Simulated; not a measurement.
## Structures of AlBW: which is lowest?

Plane-wave DFT with scalar-relativistic PAW potentials, cutoff 420 eV, Γ-centred meshes chosen by cell and gap, Gaussian smearing with energies taken to zero width. Every cell was relaxed (cell and atoms) in a run of its own, within the symmetry of its start. Functional: PBE.

Relaxed structures (starts from databases or built by putting these elements on another compound's sites):
A. P4/nmm, 6 atoms in the computed cell, a = 2.935 Å, c = 8.867 Å; sites (symmetry × multiplicity) Al 4mm × 2, B -4m2 × 2, W 4mm × 2; start: built
B. Cmcm, 6 atoms in the computed cell, a = 3.220 Å, b = 13.995 Å, c = 3.122 Å; sites (symmetry × multiplicity) Al m2m × 4, B m2m × 4, W m2m × 4; start: database

Rank them by energy. Could pressure change the order?

| structure | group | E − E(lowest) (meV/atom) | V (Å³/atom) | gap on mesh (eV) |
| --- | --- | --- | --- | --- |
| B | Cmcm | 0.0 | 11.72 | 0.00 |
| A | P4/nmm | 442 | 12.73 | 0.00 |

B is lowest, 442 meV/atom under A. The lowest is also the densest of these, so pressure wouldn't bring one of the others in at first order. Other structures may lie lower than all of these, and vibrations aren't counted.

Spin-orbit coupling is left out, which matters for the bands of heavy elements.

Timing: of two timed runs behind this (PBE cell relaxation; inputs of 6 atoms), the shorter took 56 s of wall time and the longer 2.4 min, on one thread of Arm Neoverse V1. Launch command: `dft run input.yaml --threads 1 --pin off --max-ram 2560MiB --backend cpu --events-out ev --progress --plain --runs-dir out`. The hosts were shared, and the program was a development build.
